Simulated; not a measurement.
# Ta: one cell under several functionals

How much do pressure and electronic structure of Ta hang on the functional? The cell is held and solved under PBEsol, r²SCAN, PBE. Some runs scale the volume too.

Computed with an electronic-structure code (DFT, scalar-relativistic, functionals as named in each step, unless a step's input says otherwise).

**1. Starting point**

The structure is cubic, space group Im-3m (No. 229). The conventional cell has a = 3.310 Å, b = 3.310 Å, c = 3.310 Å, α = 90.00°, β = 90.00°, γ = 90.00°. Ta (site symmetry m-3m) has 8 Ta at 2.87 Å as nearest neighbours.

Coordinates:

```
Ta
1.0
    -1.65493    1.65493    1.65493
     1.65493   -1.65493    1.65493
     1.65493    1.65493   -1.65493
Ta
1
Direct
  0.00000 0.00000 0.00000
```

**2. PBEsol, LAPW**

File input.yaml:

```yaml
crystal:
  lattice:
    - [-1.6549278069, 1.6549278069, 1.6549278069]
    - [1.6549278069, -1.6549278069, 1.6549278069]
    - [1.6549278069, 1.6549278069, -1.6549278069]
  atoms:
    - { symbol: Ta, position: [0.0, 0.0, 0.0] }
kpoints:
  mp_grid: { grid: [14, 14, 14] }
  band_path:
    path:
      - [0.0, 0.0, 0.0]
      - [0.5, -0.5, 0.5]
      - [0.0, 0.0, 0.5]
      - [0.0, 0.0, 0.0]
      - [0.25, 0.25, 0.25]
      - [0.5, -0.5, 0.5]
      - [0.25, 0.25, 0.25]
      - [0.0, 0.0, 0.5]
    npoints: 5
scf:
  occupations: { method: fermi_dirac, width: 0.05 }
hamiltonian:
  xc: pbesol
  pseudopotentials: { kind: all_electron, lapw: { basis_error: 0.001 } }
output:
  forces: true
  stress: true
  eigenvalues: true
```

Output, cut to the lines that bear on the results:

```text
LAPW: plane waves up to 8.264 Å⁻¹, error target 1.0e-3 eV per atom; small_component_spin mean_spin; Ta in spheres of 1.433 Å, 37 of its electrons in bands, Dirac shells []
[...]
Pseudopotentials: kind: all_electron
Pseudopotential: Ta, LAPW, valence charge 37, Koelling and Harmon's equation, gaussian nucleus
Functional definition: PBEsol
[...]
Crystal: 1 atoms, lattice volume = 18.130 Å³
Basis set: ecut = 260.22329984889706 eV, 177 PW (Γ), exchange–correlation at level 2
Bands: 23, of which v1, the nominal top of the filled ones, is band 19 counted from 1 (18 counted from 0)
Symmetry: 48 space group operations
Space group: Im-3m (ITA 229), of the structure as read, at distance tolerance 2.6e-5 Å
k-points: 104 of 2744
[...]
SCF iter   1: F=—  HF=-424443.537117 eV  |F-HF|=—  |Δ(HF+E_count)|=         —  Δρ=2.58e-2  dr2=7.93e-2  ethr=2.13e-4  ⟨swp⟩=2.9  Hψ=15170  notcnv=0
[...]
the basis was enlarged: its passes take 431.5 KiB over the memory plan, 1 of 1 planned eigensolver slots
[...]
SCF iter   8: F=-424443.380665 eV  HF=-424443.380665 eV  |F-HF|=1.80e-9  |Δ(HF+E_count)|=  4.66e-10  Δρ=4.97e-6  dr2=1.31e-9  ethr=6.64e-10  ⟨swp⟩=2.0  Hψ=7035  notcnv=0
[...]
NSCF: frozen V_eff on 36 k-points
SCF converged after 8 iterations
Free energy (F): -424443.380665 eV
[...]
E sigma→0 (E₀):  -424443.376533 eV
Entropy (-TS):   -0.008264 eV (-8.264 meV/atom)
Fermi energy:    24.450647 eV
[...]
--- Forces (eV/Å), atoms counted from 1 ---
  atom   1  Ta     0.00000000     0.00000000     0.00000000
[...]
--- Stress (GPa, compression-positive) ---
       -5.172650      -0.000000       0.000000
       -0.000000      -5.172650       0.000000
        0.000000       0.000000      -5.172650
  P = ⅓ Tr σ = -5.1727 GPa (-51.727 kbar)
--- Band table (eV; the first three rows and the last of 104) ---
  k-point 0: bands = ["-191.3087", "-191.3087", "-191.2907", "-191.2907", "-191.2907", "-42.6227", "-8.5714", "-8.5714", "-8.5714", "5.6018", "5.6018", "5.6018", "5.6517", "5.6517", "5.6517", "5.7036", "16.5739", "25.1732", "25.1732", "25.1732", "28.4200", "28.4200", "39.0447"]
[...]
```

Run time: 12 s. Hardware: 1 thread, shared host.

This run gives: pressure -5.17 GPa; no gap.

**3. PBEsol, PAW**

Changes to input.yaml since step 2:

```diff
@@ -24,3 +24,3 @@
   xc: pbesol
-  pseudopotentials: { kind: all_electron, lapw: { basis_error: 0.001 } }
+  pseudopotentials: { kind: paw }
 output:
@@ -29 +29,2 @@
   eigenvalues: true
+  efg: { contact_densities: true }
```

Output, cut to the lines that bear on the results:

```text
Ta: output.efg is read without spin–orbit coupling, which moves field gradients at and beside such atoms by some per cent and up to a factor of two; PAW files take it under magnetization.noncollinear and magnetization.spin_orbit
[...]
Pseudopotentials: kind: paw
Pseudopotential: Ta, paw, valence charge 13, recommended cutoff 420 eV (normal)
Functional definition: PBEsol
[...]
Crystal: 1 atoms, lattice volume = 18.130 Å³
Basis set: ecut = 420 eV, 369 PW (Γ), exchange–correlation on 40×40×40 points (8 copies of the dense FFT grid, shifted against one another)
Bands: 11, of which v1, the nominal top of the filled ones, is band 7 counted from 1 (6 counted from 0)
Symmetry: 48 space group operations
Space group: Im-3m (ITA 229), of the structure as read, at distance tolerance 2.6e-5 Å
k-points: 104 of 2744
[...]
NSCF: frozen V_eff on 36 k-points
SCF converged after 6 iterations
Free energy (F): -9806.502230 eV
[...]
E sigma→0 (E₀):  -9806.498119 eV
Entropy (-TS):   -0.008222 eV (-8.222 meV/atom)
Fermi energy:    18.325191 eV
[...]
--- Forces (eV/Å), atoms counted from 1 ---
  atom   1  Ta    -0.00000000     0.00000000     0.00000000
[...]
--- Stress (GPa, compression-positive) ---
       -5.123323       0.000000       0.000000
        0.000000      -5.123323      -0.000000
       -0.000000      -0.000000      -5.123323
  P = ⅓ Tr σ = -5.1233 GPa (-51.233 kbar)
--- PAW observables at the nuclei: V_zz in 10²¹ V/m², potentials from the cell's mean, atoms counted from 1 ---
  atom   1  Ta V_zz =    -0.000000   η = 0.0000   by run symmetry: forbidden
            electrostatic potential = -14501.422822 V   contact ρ = 8144250.786524 e/Å³
--- Band table (eV; the first three rows and the last of 104) ---
  k-point 0: bands = ["-48.7308", "-14.6808", "-14.6808", "-14.6808", "10.4488", "19.0519", "19.0519", "19.0519", "22.2989", "22.2989", "32.9434"]
[...]
```

Wall time 2.8 s (1 thread, shared host).

This run gives: pressure -5.12 GPa; no gap.

**4. PBEsol, LAPW, volume × 1.04**

File input.yaml:

```yaml
crystal:
  lattice:
    - [-1.6767056702, 1.6767056702, 1.6767056702]
    - [1.6767056702, -1.6767056702, 1.6767056702]
    - [1.6767056702, 1.6767056702, -1.6767056702]
  atoms:
    - { symbol: Ta, position: [0.0, 0.0, 0.0] }
kpoints:
  mp_grid: { grid: [14, 14, 14] }
scf:
  occupations: { method: fermi_dirac, width: 0.05 }
hamiltonian:
  xc: pbesol
  pseudopotentials: { kind: all_electron, lapw: { basis_error: 0.001 } }
output:
  forces: true
  stress: true
  eigenvalues: true
```

Output, cut to the lines that bear on the results:

```text
LAPW: plane waves up to 8.121 Å⁻¹, error target 1.0e-3 eV per atom; small_component_spin mean_spin; Ta in spheres of 1.452 Å, 37 of its electrons in bands, Dirac shells []
[...]
Pseudopotentials: kind: all_electron
Pseudopotential: Ta, LAPW, valence charge 37, Koelling and Harmon's equation, gaussian nucleus
Functional definition: PBEsol
[...]
Crystal: 1 atoms, lattice volume = 18.855 Å³
Basis set: ecut = 251.29033440001658 eV, 177 PW (Γ), exchange–correlation at level 2
Bands: 23, of which v1, the nominal top of the filled ones, is band 19 counted from 1 (18 counted from 0)
Symmetry: 48 space group operations
Space group: Im-3m (ITA 229), of the structure as read, at distance tolerance 2.7e-5 Å
k-points: 104 of 2744
[...]
SCF iter   1: F=—  HF=-424443.505456 eV  |F-HF|=—  |Δ(HF+E_count)|=         —  Δρ=2.60e-2  dr2=8.68e-2  ethr=2.33e-4  ⟨swp⟩=2.9  Hψ=15137  notcnv=0
[...]
the basis was enlarged: its passes take 433.2 KiB over the memory plan, 1 of 1 planned eigensolver slots
[...]
SCF iter   8: F=-424443.340854 eV  HF=-424443.340854 eV  |F-HF|=1.63e-9  |Δ(HF+E_count)|=   1.33e-8  Δρ=5.15e-6  dr2=1.59e-9  ethr=7.11e-10  ⟨swp⟩=2.0  Hψ=7040  notcnv=0
[...]
SCF converged after 8 iterations
Free energy (F): -424443.340854 eV
[...]
E sigma→0 (E₀):  -424443.336612 eV
Entropy (-TS):   -0.008483 eV (-8.483 meV/atom)
Fermi energy:    23.425800 eV
[...]
--- Forces (eV/Å), atoms counted from 1 ---
  atom   1  Ta    -0.00000000     0.00000000     0.00000000
[...]
--- Stress (GPa, compression-positive) ---
      -12.177102      -0.000000       0.000000
       -0.000000     -12.177102       0.000000
        0.000000       0.000000     -12.177102
  P = ⅓ Tr σ = -12.1771 GPa (-121.771 kbar)
--- Band table (eV; the first three rows and the last of 104) ---
[... band rows left out ...]
[...]
```

Run time: 11 s. Hardware: 1 thread, shared host.

Read from it: pressure -12.18 GPa; no gap.

**5. PBEsol, PAW, volume × 1.04**

Changes to input.yaml since step 4:

```diff
@@ -13,3 +13,3 @@
   xc: pbesol
-  pseudopotentials: { kind: all_electron, lapw: { basis_error: 0.001 } }
+  pseudopotentials: { kind: paw }
 output:
@@ -18 +18,2 @@
   eigenvalues: true
+  efg: { contact_densities: true }
```

Output, cut to the lines that bear on the results:

```text
Ta: output.efg is read without spin–orbit coupling, which moves field gradients at and beside such atoms by some per cent and up to a factor of two; PAW files take it under magnetization.noncollinear and magnetization.spin_orbit
[...]
Pseudopotentials: kind: paw
Pseudopotential: Ta, paw, valence charge 13, recommended cutoff 420 eV (normal)
Functional definition: PBEsol
[...]
Crystal: 1 atoms, lattice volume = 18.855 Å³
Basis set: ecut = 420 eV, 369 PW (Γ), exchange–correlation on 40×40×40 points (8 copies of the dense FFT grid, shifted against one another)
Bands: 11, of which v1, the nominal top of the filled ones, is band 7 counted from 1 (6 counted from 0)
Symmetry: 48 space group operations
Space group: Im-3m (ITA 229), of the structure as read, at distance tolerance 2.7e-5 Å
k-points: 104 of 2744
[...]
SCF converged after 6 iterations
Free energy (F): -9806.462496 eV
[...]
E sigma→0 (E₀):  -9806.458254 eV
Entropy (-TS):   -0.008484 eV (-8.484 meV/atom)
Fermi energy:    17.535686 eV
[...]
--- Forces (eV/Å), atoms counted from 1 ---
  atom   1  Ta     0.00000000     0.00000000     0.00000000
[...]
--- Stress (GPa, compression-positive) ---
      -12.192862      -0.000000      -0.000000
        0.000000     -12.192862       0.000000
        0.000000      -0.000000     -12.192862
  P = ⅓ Tr σ = -12.1929 GPa (-121.929 kbar)
--- PAW observables at the nuclei: V_zz in 10²¹ V/m², potentials from the cell's mean, atoms counted from 1 ---
  atom   1  Ta V_zz =    +0.000000   η = 0.0000   by run symmetry: forbidden
            electrostatic potential = -14500.179756 V   contact ρ = 8144242.137553 e/Å³
--- Band table (eV; the first three rows and the last of 104) ---
  k-point 0: bands = ["-49.6407", "-15.6373", "-15.6373", "-15.6373", "9.7913", "18.2441", "18.2441", "18.2441", "21.3532", "21.3532", "31.9765"]
[...]
```

Wall time 2.4 s (1 thread, shared host).

Result: pressure -12.19 GPa; no gap.

**6. r²SCAN, LAPW**

File input.yaml:

```yaml
crystal:
  lattice:
    - [-1.6549278069, 1.6549278069, 1.6549278069]
    - [1.6549278069, -1.6549278069, 1.6549278069]
    - [1.6549278069, 1.6549278069, -1.6549278069]
  atoms:
    - { symbol: Ta, position: [0.0, 0.0, 0.0] }
kpoints:
  mp_grid: { grid: [14, 14, 14] }
  band_path:
    path:
      - [0.0, 0.0, 0.0]
      - [0.5, -0.5, 0.5]
      - [0.0, 0.0, 0.5]
      - [0.0, 0.0, 0.0]
      - [0.25, 0.25, 0.25]
      - [0.5, -0.5, 0.5]
      - [0.25, 0.25, 0.25]
      - [0.0, 0.0, 0.5]
    npoints: 5
scf:
  occupations: { method: fermi_dirac, width: 0.05 }
hamiltonian:
  xc: r2scan
  pseudopotentials: { kind: all_electron, lapw: { basis_error: 0.001 } }
output:
  forces: true
  stress: true
  eigenvalues: true
```

Output, cut to the lines that bear on the results:

```text
LAPW: plane waves up to 8.264 Å⁻¹, error target 1.0e-3 eV per atom; small_component_spin mean_spin; Ta in spheres of 1.433 Å, 37 of its electrons in bands, Dirac shells []
[...]
Pseudopotentials: kind: all_electron
Pseudopotential: Ta, LAPW, valence charge 37, Koelling and Harmon's equation, gaussian nucleus
Functional definition: r2SCAN
[...]
Crystal: 1 atoms, lattice volume = 18.130 Å³
Basis set: ecut = 260.2074111684808 eV, 177 PW (Γ), exchange–correlation at level 3
Bands: 23, of which v1, the nominal top of the filled ones, is band 19 counted from 1 (18 counted from 0)
Symmetry: 48 space group operations
Space group: Im-3m (ITA 229), of the structure as read, at distance tolerance 2.6e-5 Å
k-points: 104 of 2744
[...]
SCF iter   1: F=—  HF=-424615.625071 eV  |F-HF|=—  |Δ(HF+E_count)|=         —  Δρ=2.54e-2  dr2=7.85e-2  dr2_τ=6.70e-1  ethr=2.11e-4  ⟨swp⟩=3.0  Hψ=15196  notcnv=0
[...]
the basis was enlarged: its passes take 1.9 MiB over the memory plan, 1 of 1 planned eigensolver slots
[...]
SCF iter   9: F=-424615.621351 eV  HF=-424615.621351 eV  |F-HF|=1.16e-10  |Δ(HF+E_count)|=   7.80e-9  Δρ=1.86e-6  dr2=3.19e-10  dr2_τ=3.95e-9  ethr=1.69e-11  ⟨swp⟩=3.0  Hψ=7252  notcnv=0
[...]
NSCF: frozen V_eff on 36 k-points
SCF converged after 9 iterations
Free energy (F): -424615.621351 eV
[...]
E sigma→0 (E₀):  -424615.617517 eV
Entropy (-TS):   -0.007668 eV (-7.668 meV/atom)
Fermi energy:    24.480509 eV
[...]
--- Forces (eV/Å), atoms counted from 1 ---
  atom   1  Ta    -0.00000000     0.00000000    -0.00000000
[...]
--- Stress (GPa, compression-positive) ---
       -1.397101       0.000000      -0.000000
        0.000000      -1.397101       0.000000
       -0.000000       0.000000      -1.397101
  P = ⅓ Tr σ = -1.3971 GPa (-13.971 kbar)
--- Band table (eV; the first three rows and the last of 104) ---
[... band rows left out ...]
[...]
```

It took 15 s on 1 thread, shared host.

This run gives: pressure -1.40 GPa; no gap.

(Part 1 of 2 ends here.)
